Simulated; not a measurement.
Set up this calculation, as the native input.

```yaml
Task: relaxation of cell and atoms
Functional: PBE
Potentials_or_basis: built-in PAW
Cutoff: "420 eV (not typed: the program's choice for these potentials)"
k_mesh: 6 × 6 × 5
Occupations: fermi-dirac, width 0.05 eV
Spin: no spin polarisation
```

Crystal: BaAs2Pd2.

```
Ba Pd As
1.0
     4.37614    0.00000    0.00000
     0.00000    4.37614    0.00000
     0.00000    0.00000    5.78548
Ba Pd As
1 2 2
Direct
  0.00000 0.00000 0.00000
  0.00000 0.50000 0.50000
  0.50000 0.00000 0.50000
  0.50000 0.50000 0.27529
  0.50000 0.50000 0.72471
```

The cell is a database's computed one.

The input as run:

input.yaml

```yaml
crystal:
  lattice:
    - [4.37614244, 0.0, 0.0]
    - [0.0, 4.37614244, 0.0]
    - [0.0, 0.0, 5.78547594]
  atoms:
    - { symbol: Ba, position: [0.0, 0.0, 0.0] }
    - { symbol: Pd, position: [0.0, 0.5, 0.5] }
    - { symbol: Pd, position: [0.5, 0.0, 0.5] }
    - { symbol: As, position: [0.5, 0.5, 0.27529316] }
    - { symbol: As, position: [0.5, 0.5, 0.72470684] }
hamiltonian:
  xc: pbe
  pseudopotentials: { kind: paw }
kpoints:
  mp_grid: { grid: [6, 6, 5] }
scf:
  occupations: { method: fermi_dirac, width: 0.05 }
output:
  forces: true
  stress: true
relax:
  f_tol: 0.01
  max_steps: 40
  cell: { stress_tol: 0.05 }
```

Potentials or basis: built-in PAW.

The run is started by

```bash
$ dft run input.yaml --threads 2 --pin off --max-ram 5632MiB --backend cpu --events-out ev --progress --plain --runs-dir out
```

It gave:

```json
{
 "Relaxed volume": "22.46 Å³/atom",
 "Relaxed cell": "a = 4.409 Å, b = 4.409 Å, c = 5.778 Å, α = 90.00°, β = 90.00°, γ = 90.00°",
 "Space group after relaxing (to 0.05 Å)": "P4/mmm (No. 123)",
 "Energy gained by relaxing": "7.5 meV/atom",
 "Ionic steps": "5",
 "Pressure after relaxing": "0.0 GPa"
}
```

Caveat: the plane-wave basis is chosen anew once the cell has moved, so the energies of steps on either side of that aren't comparable.

It took 12 s on 2 threads of Intel(R) Xeon(R) 6975P-C (Granite Rapids), with other jobs on the host, peak memory 0.53 GiB.
